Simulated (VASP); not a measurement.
# Zr (Im-3m) in VASP: notebook, part 2 of 2

VASP 6.6.1.

## Step 3: Band structure, BLYP

File POSCAR:

```
Zr
1.0
   -1.8100000000      1.8100000000      1.8100000000
    1.8100000000     -1.8100000000      1.8100000000
    1.8100000000      1.8100000000     -1.8100000000
Zr
1
Direct
    0.0000000000      0.0000000000      0.0000000000
```

File INCAR.step1:

```
AGGAC    = 1.0          
AGGAX    = 1.0          
ALDAC    = 0.0          
ALDAX    = 1.0          
ALGO     = Normal         # electronic algorithm
EDIFF    = 1E-6           # SCF threshold, eV
ENCUT    = 520            # plane-wave cutoff, eV
GGA      = B5             # functional
ISIF     = 2              # what is computed and relaxed
ISMEAR   = -1             # smearing method
LASPH    = T              # aspherical terms in the spheres
LCHARG   = T              # write CHGCAR
LMAXMIX  = 4              # l up to which the mixer works
LREAL    = F              # projectors in reciprocal space
LWAVE    = F              # write WAVECAR
NELM     = 80             # most SCF steps
PREC     = Accurate       # precision mode
SIGMA    = 0.05           # smearing width, eV
```

File KPOINTS.step1:

```
k-points
0
Gamma
  10 10 10
```

File INCAR.step2:

```
AGGAC    = 1.0          
AGGAX    = 1.0          
ALDAC    = 0.0          
ALDAX    = 1.0          
ALGO     = Normal         # electronic algorithm
EDIFF    = 1E-6           # SCF threshold, eV
ENCUT    = 520            # plane-wave cutoff, eV
GGA      = B5             # functional
ICHARG   = 11             # starting density
ISIF     = 2              # what is computed and relaxed
ISMEAR   = 0              # smearing method
LASPH    = T              # aspherical terms in the spheres
LCHARG   = F              # write CHGCAR
LMAXMIX  = 4              # l up to which the mixer works
LREAL    = F              # projectors in reciprocal space
LWAVE    = F              # write WAVECAR
NELM     = 80             # most SCF steps
PREC     = Accurate       # precision mode
SIGMA    = 0.05           # smearing width, eV
```

File KPOINTS.step2:

```
path GHNGPH,PN
10
line-mode
reciprocal
 0.0000000000  0.0000000000  0.0000000000  G
 0.5000000000 -0.5000000000  0.5000000000  H

 0.5000000000 -0.5000000000  0.5000000000  H
 0.0000000000  0.0000000000  0.5000000000  N

 0.0000000000  0.0000000000  0.5000000000  N
 0.0000000000  0.0000000000  0.0000000000  G

 0.0000000000  0.0000000000  0.0000000000  G
 0.2500000000  0.2500000000  0.2500000000  P

 0.2500000000  0.2500000000  0.2500000000  P
 0.5000000000 -0.5000000000  0.5000000000  H

 0.2500000000  0.2500000000  0.2500000000  P
 0.0000000000  0.0000000000  0.5000000000  N
```

Potentials or basis: VASP PAW PBE potentials, release 64 (Zr_sv).

Started as:

```sh
$ cat potpaw_PBE.64/Zr_sv/POTCAR > POTCAR
$ cp INCAR.step1 INCAR
$ cp KPOINTS.step1 KPOINTS
$ mpirun -np 1 vasp_std > vasp.out
$ cp INCAR.step2 INCAR
$ cp KPOINTS.step2 KPOINTS
$ mpirun -np 1 vasp_std > vasp.out
```

OUTCAR:

```text
EDIFF = 1E-6
   ENCUT = 520
   GGA = B5
   ICHARG = 11
   ISIF = 2
   ISMEAR = 0
   LASPH = T
   LREAL = F
   NELM = 80
   PREC = Accurate

 ion  position               nearest neighbor table
   1  0.000  0.000  0.000-

  LATTYP: Found a body centered cubic cell.
 ALAT       =     3.6200000000

  Lattice vectors:

 A1 = (  -1.8100000000,   1.8100000000,   1.8100000000)
 A2 = (   1.8100000000,  -1.8100000000,   1.8100000000)
[... 472 lines left out ...]
  band No.  band energies     occupation
      1     -39.3211      2.00000
      2     -17.7591      2.00000
      3     -17.2857      2.00000
      4     -17.0711      2.00000
      5       6.1727      2.00000
      6       8.7023      2.00000
      7       9.5449      0.00000
      8      12.2801      0.00000
      9      12.7672      0.00000
     10      13.2149      0.00000

 [... further k-points ...]
[... 5 lines left out ...]
  --------------------------------------------------------------------------------------
  -------------------------------------------------------------------------------------
  Total       -1.2462567     -1.2462567     -1.2462567      0.0000000      0.0000000      0.0000000
  in kB      -84.1826056    -84.1826056    -84.1826056      0.0000000      0.0000000      0.0000000
  external PRESSURE =     -84.1826056 kB  Pullay stress =       0.0000000 kB

 VOLUME and BASIS-vectors are now :
 -----------------------------------------------------------------------------
  energy-cutoff  :      520.00
  volume of cell :       23.72
      direct lattice vectors                 reciprocal lattice vectors
    -1.810000000  1.810000000  1.810000000     0.000000000  0.276243094  0.276243094
     1.810000000 -1.810000000  1.810000000     0.276243094  0.000000000  0.276243094
     1.810000000  1.810000000 -1.810000000     0.276243094  0.276243094  0.000000000

 POSITION                                       TOTAL-FORCE (eV/Angst)
 -----------------------------------------------------------------------------------
      0.00000      0.00000      0.00000         0.000000      0.000000     -0.000000
 -----------------------------------------------------------------------------------
    total drift:                               -0.000000     -0.000000     -0.000000

  FREE ENERGIE OF THE ION-ELECTRON SYSTEM (eV)
  ---------------------------------------------------
  free  energy   TOTEN  =        -8.2567045105 eV

  energy  without entropy=       -8.2556102536  energy(sigma->0) =       -8.25615738
```

OUTCAR.step1:

```text
EDIFF = 1E-6
   ENCUT = 520
   GGA = B5
   ISIF = 2
   ISMEAR = -1
   LASPH = T
[... 527 lines left out ...]

 POSITION                                       TOTAL-FORCE (eV/Angst)
 -----------------------------------------------------------------------------------
      0.00000      0.00000      0.00000         0.000000     -0.000000      0.000000
 -----------------------------------------------------------------------------------
    total drift:                                0.000000      0.000000     -0.000000

  FREE ENERGIE OF THE ION-ELECTRON SYSTEM (eV)
  ---------------------------------------------------
  free  energy   TOTEN  =        -7.2608136906 eV

  energy  without entropy=       -7.2461685061  energy(sigma->0) =       -7.25349110
```

Hardware: 1 thread of Intel Xeon Platinum 8488C (Sapphire Rapids), shared host.

Results:

| Item | Value |
| --- | --- |
| Band gap along the path | none (metal or under the smearing width) |

Levels at the corners of the path, in eV from the Fermi level:
```csv
point,band 4,band 5,band 6,band 7,band 8,band 9
Γ,-26.14,-5.23,0.98,0.98,0.98,3.39
H,-26.76,-2.48,-2.48,5.34,5.34,5.34
H,-26.76,-2.48,-2.48,5.34,5.34,5.34
N,-26.14,-2.73,-0.72,1.67,3.36,4.00
N,-26.14,-2.73,-0.72,1.67,3.36,4.00
Γ,-26.14,-5.23,0.98,0.98,0.98,3.39
Γ,-26.14,-5.23,0.98,0.98,0.98,3.39
P,-26.59,-0.54,-0.54,-0.54,4.11,4.11
P,-26.59,-0.54,-0.54,-0.54,4.11,4.11
H,-26.76,-2.48,-2.48,5.34,5.34,5.34
P,-26.59,-0.54,-0.54,-0.54,4.11,4.11
N,-26.14,-2.73,-0.72,1.67,3.36,4.00
```

Caveat: the log is that of the step along the path at fixed density, whose energy, stress, charges and moments have no meaning; the PAW data sets were made with another functional, which shifts forces and pressure a little.

## Step 4: Band structure, PW91

POSCAR is that of step 3.

File INCAR.step1:

```
PREC = Accurate ; ENCUT = 520
EDIFF = 1E-6 ; ISMEAR = -1
SIGMA = 0.05 ; LREAL = F
LASPH = T ; NELM = 60
ALGO = Normal ; ISIF = 2
LWAVE = F ; LCHARG = T
LMAXMIX = 4 ; GGA = 91
```

File KPOINTS.step1:

```
Automatic mesh
0
Gamma
  10 10 10
```

File INCAR.step2:

```
PREC = Accurate ; ENCUT = 520
EDIFF = 1E-6 ; ISMEAR = 0
SIGMA = 0.05 ; LREAL = F
LASPH = T ; NELM = 60
ALGO = Normal ; ISIF = 2
LWAVE = F ; LCHARG = F
LMAXMIX = 4 ; GGA = 91
ICHARG = 11
```

KPOINTS.step2 is that of step 3.

Potentials or basis: VASP PAW PBE potentials, release 64 (Zr_sv).

Started as:

```sh
$ cat potpaw_PBE.64/Zr_sv/POTCAR > POTCAR
$ cp INCAR.step1 INCAR
$ cp KPOINTS.step1 KPOINTS
$ mpirun -np 1 vasp_std > vasp.out
$ cp INCAR.step2 INCAR
$ cp KPOINTS.step2 KPOINTS
$ mpirun -np 1 vasp_std > vasp.out
```

OUTCAR:

```text
PREC = Accurate
   ENCUT = 520
   EDIFF = 1E-6
   ISMEAR = 0
   LREAL = F
   LASPH = T
   NELM = 60
   ISIF = 2
   GGA = 91
   ICHARG = 11

 ion  position               nearest neighbor table
   1  0.000  0.000  0.000-

  LATTYP: Found a body centered cubic cell.
 ALAT       =     3.6200000000

  Lattice vectors:

 A1 = (  -1.8100000000,   1.8100000000,   1.8100000000)
 A2 = (   1.8100000000,  -1.8100000000,   1.8100000000)
 A3 = (   1.8100000000,   1.8100000000,  -1.8100000000)
[... 472 lines left out ...]
      1     -39.8075      2.00000
      2     -18.2419      2.00000
      3     -17.7656      2.00000
      4     -17.5508      2.00000
      5       5.5608      2.00000
      6       8.1970      2.00000
      7       8.9491      0.00000
      8      11.8140      0.00000
      9      12.3059      0.00000
     10      12.7538      0.00000

 [... further k-points ...]
[... 5 lines left out ...]
  --------------------------------------------------------------------------------------
  -------------------------------------------------------------------------------------
  Total       -1.7028331     -1.7028331     -1.7028331     -0.0000000     -0.0000000     -0.0000000
  in kB     -115.0236003   -115.0236003   -115.0236003     -0.0000000     -0.0000000     -0.0000000
  external PRESSURE =    -115.0236003 kB  Pullay stress =       0.0000000 kB

 VOLUME and BASIS-vectors are now :
 -----------------------------------------------------------------------------
  energy-cutoff  :      520.00
  volume of cell :       23.72
      direct lattice vectors                 reciprocal lattice vectors
    -1.810000000  1.810000000  1.810000000     0.000000000  0.276243094  0.276243094
     1.810000000 -1.810000000  1.810000000     0.276243094  0.000000000  0.276243094
     1.810000000  1.810000000 -1.810000000     0.276243094  0.276243094  0.000000000

 POSITION                                       TOTAL-FORCE (eV/Angst)
 -----------------------------------------------------------------------------------
      0.00000      0.00000      0.00000         0.000000     -0.000000     -0.000000
 -----------------------------------------------------------------------------------
    total drift:                               -0.000000      0.000000     -0.000000

  FREE ENERGIE OF THE ION-ELECTRON SYSTEM (eV)
  ---------------------------------------------------
  free  energy   TOTEN  =        -9.4118751311 eV

  energy  without entropy=       -9.4103879123  energy(sigma->0) =       -9.41113152
```

OSZICAR.step1:

```text
N       E                     dE             d eps       ncg     rms          rms(c)
DAV:   1     0.879534506791E+02    0.87953E+02   -0.69669E+03   940   0.119E+03
DAV:   2    -0.558140243545E+01   -0.93535E+02   -0.91640E+02  1006   0.305E+02
DAV:   3    -0.865674690061E+01   -0.30753E+01   -0.29797E+01  1322   0.480E+01
DAV:   4    -0.876117915427E+01   -0.10443E+00   -0.10430E+00  1114   0.827E+00
DAV:   5    -0.876648214071E+01   -0.53030E-02   -0.53020E-02  1350   0.126E+00    0.991E+00
DAV:   6    -0.846488276468E+01    0.30160E+00   -0.50719E-01   984   0.687E+00    0.387E+00
DAV:   7    -0.841208920440E+01    0.52794E-01   -0.24114E-01  1086   0.445E+00    0.650E-01
DAV:   8    -0.841442912852E+01   -0.23399E-02   -0.10527E-02  1154   0.135E+00    0.107E-01
DAV:   9    -0.841437850933E+01    0.50619E-04   -0.40607E-04  1096   0.206E-01    0.242E-02
DAV:  10    -0.841437103065E+01    0.74787E-05   -0.19813E-05  1202   0.527E-02    0.105E-02
DAV:  11    -0.841437059946E+01    0.43120E-06   -0.76094E-07   626   0.109E-02
   1 F= -.84143706E+01 E0= -.84063487E+01  d E =-.160439E-01
```

1 thread of Intel Xeon Platinum 8488C (Sapphire Rapids), shared host.

What came out:

```
Band gap along the path : none (metal or under the smearing width)
```

Levels at the corners of the path, in eV from the Fermi level:
```tsv
point	band 2	band 3	band 4	band 5	band 6	band 7	band 8	band 9	band 10
Γ	-26.07	-26.07	-26.07	-5.34	1.05	1.05	1.05	3.47	3.47
H	-26.70	-26.70	-26.70	-2.50	-2.50	5.44	5.44	5.44	7.25
H	-26.70	-26.70	-26.70	-2.50	-2.50	5.44	5.44	5.44	7.25
N	-26.98	-26.36	-26.08	-2.76	-0.69	1.52	3.45	4.10	6.09
N	-26.98	-26.36	-26.08	-2.76	-0.69	1.52	3.45	4.10	6.09
Γ	-26.07	-26.07	-26.07	-5.34	1.05	1.05	1.05	3.47	3.47
Γ	-26.07	-26.07	-26.07	-5.34	1.05	1.05	1.05	3.47	3.47
P	-26.53	-26.53	-26.53	-0.56	-0.56	-0.56	4.21	4.21	7.23
P	-26.53	-26.53	-26.53	-0.56	-0.56	-0.56	4.21	4.21	7.23
H	-26.70	-26.70	-26.70	-2.50	-2.50	5.44	5.44	5.44	7.25
P	-26.53	-26.53	-26.53	-0.56	-0.56	-0.56	4.21	4.21	7.23
N	-26.98	-26.36	-26.08	-2.76	-0.69	1.52	3.45	4.10	6.09
```

Caveat: the log is that of the step along the path at fixed density, whose energy, stress, charges and moments have no meaning; the PAW data sets were made with another functional, which shifts forces and pressure a little.

## Step 5: Band structure, TB-mBJ

POSCAR is that of step 4.

File INCAR.step1:

```
ALGO = Normal
EDIFF = 1E-5
ENCUT = 520
GGA = PE
ISIF = 2
ISMEAR = -1
LASPH = T
LCHARG = F
LMAXMIX = 4
LREAL = F
LWAVE = T
NELM = 60
PREC = Accurate
SIGMA = 0.05
```

File INCAR.step2:

```
ALGO = Normal
EDIFF = 1E-6
ENCUT = 520
ISIF = 2
ISMEAR = -1
ISTART = 1
LASPH = T
LCHARG = F
LMAXMIX = 4
LREAL = F
LWAVE = F
METAGGA = MBJ
NELM = 60
PREC = Accurate
SIGMA = 0.05
```

File KPOINTS:

```
k-points
0
Gamma
  10 10 10
```

File KPOINTS_OPT:

```
path GHNGPH,PN
20
line-mode
reciprocal
 0.0000000000  0.0000000000  0.0000000000  G
 0.5000000000 -0.5000000000  0.5000000000  H

 0.5000000000 -0.5000000000  0.5000000000  H
 0.0000000000  0.0000000000  0.5000000000  N

 0.0000000000  0.0000000000  0.5000000000  N
 0.0000000000  0.0000000000  0.0000000000  G

 0.0000000000  0.0000000000  0.0000000000  G
 0.2500000000  0.2500000000  0.2500000000  P

 0.2500000000  0.2500000000  0.2500000000  P
 0.5000000000 -0.5000000000  0.5000000000  H

 0.2500000000  0.2500000000  0.2500000000  P
 0.0000000000  0.0000000000  0.5000000000  N
```

Started as:

```sh
$ cat potpaw_PBE.64/Zr_sv/POTCAR > POTCAR
$ cp INCAR.step1 INCAR
$ mpirun -np 1 vasp_std > vasp.out
$ cp INCAR.step2 INCAR
$ mpirun -np 1 vasp_std > vasp.out
```

Hardware: 1 thread of Intel Xeon 6975P-C (Granite Rapids), shared host.

Results (log left out):

| Quantity | Value |
| --- | --- |
| Band gap along the path | none (metal or under the smearing width) |

Levels at the corners of the path, in eV from the Fermi level:
| point | band 3 | band 4 | band 5 | band 6 | band 7 | band 8 | band 9 | band 10 |
| --- | --- | --- | --- | --- | --- | --- | --- | --- |
| Γ | -26.40 | -26.40 | -5.08 | 0.97 | 0.97 | 0.97 | 3.26 | 3.26 |
| H | -27.01 | -27.01 | -2.52 | -2.52 | 5.17 | 5.17 | 5.17 | 7.59 |
| H | -27.01 | -27.01 | -2.52 | -2.52 | 5.17 | 5.17 | 5.17 | 7.59 |
| N | -26.68 | -26.41 | -2.68 | -0.71 | 1.74 | 3.27 | 3.86 | 5.79 |
| N | -26.68 | -26.41 | -2.68 | -0.71 | 1.74 | 3.27 | 3.86 | 5.79 |
| Γ | -26.40 | -26.40 | -5.08 | 0.97 | 0.97 | 0.97 | 3.26 | 3.26 |
| Γ | -26.40 | -26.40 | -5.08 | 0.97 | 0.97 | 0.97 | 3.26 | 3.26 |
| P | -26.84 | -26.84 | -0.52 | -0.52 | -0.52 | 3.97 | 3.97 | 7.56 |
| P | -26.84 | -26.84 | -0.52 | -0.52 | -0.52 | 3.97 | 3.97 | 7.56 |
| H | -27.01 | -27.01 | -2.52 | -2.52 | 5.17 | 5.17 | 5.17 | 7.59 |
| P | -26.84 | -26.84 | -0.52 | -0.52 | -0.52 | 3.97 | 3.97 | 7.56 |
| N | -26.68 | -26.41 | -2.68 | -0.71 | 1.74 | 3.27 | 3.86 | 5.79 |

Caveat: the PAW data sets were made with another functional, which shifts forces and pressure a little.
